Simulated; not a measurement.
NiPt: band structure with PBEsol

NiPt:

```
CELL_PARAMETERS angstrom
1.35360 0.78150 4.22965
-1.35360 0.78150 4.22965
0.00000 -1.56300 4.22965
ATOMIC_POSITIONS crystal
Pt 0.50000 0.50000 0.50000
Ni 0.00000 0.00000 0.00000
```

The cell comes from a database or a generator and needn't be the stable form of this composition.

```json
{
  "Program": "unnamed code",
  "Task": "band structure",
  "Functional": "PBEsol",
  "Potentials or basis": "built-in PAW",
  "Cutoff": "420 eV (not typed: the program's choice for these potentials)",
  "k mesh": "11 × 11 × 11",
  "Occupations": "fermi-dirac, width 0.05 eV",
  "Spin": "non-collinear spin, ferromagnetic start, spin-orbit coupling",
  "Starting moments": "[[0.0, 0.0, 0.0], [1.0, 0.0, 0.0]] μB",
  "Path": "[[\"G\", \"L\", \"B1\"], [\"B\", \"Z\", \"G\", \"X\"], [\"Q\", \"F\", \"P1\", \"Z\"], [\"L\", \"P\"]]",
  "Points for each segment of the path": "14"
}
```

```yaml
Pressure: -7.6 GPa
Band_gap_on_the_k_mesh: none (metal or under the smearing width)
Net_moment: 0.97 μB per cell
Absolute_moment: 1.07 μB per cell
```

Stress tensor (GPa, compression positive):
```
-7.66  0.00  0.00
 0.00 -7.62  0.01
 0.00  0.01 -7.38
```

Levels at the corners of the path, in eV from the Fermi level:
```tsv
point	band 33	band 34	band 35	band 36	band 37	band 38
Γ	-0.73	-0.72	-0.34	-0.34	-0.19	-0.19
L	-0.78	0.05	0.25	0.40	1.37	1.84
B1	-0.74	-0.42	-0.04	0.18	4.09	4.30
B	-0.74	-0.42	-0.04	0.18	4.09	4.30
Z	-1.43	-1.42	-1.20	-1.20	-0.91	-0.91
Γ	-0.73	-0.72	-0.34	-0.34	-0.19	-0.19
X	-0.72	-0.51	-0.10	0.13	4.16	4.22
Q	-0.72	-0.47	-0.13	0.14	4.16	4.21
F	-0.01	0.01	0.20	0.35	0.73	0.76
P1	-0.08	0.02	0.26	0.46	0.80	1.13
Z	-1.43	-1.42	-1.20	-1.20	-0.91	-0.91
L	-0.78	0.05	0.25	0.40	1.37	1.84
P	-0.10	0.01	0.29	0.45	0.81	1.11
```

Moments on the atoms (μB; x, y, z):
```
Pt  0.21 0.00 0.00
Ni  0.75 0.00 0.00
```

Wall time 60 s on 2 threads of Intel(R) Xeon(R) 6975P-C (Granite Rapids) (shared host), peak memory 1 GiB.

Caveat: the PAW data sets come from PBE, with cores solved anew for the run's functional, which leaves a small shift of forces and pressure; the thresholds are loose for stress.
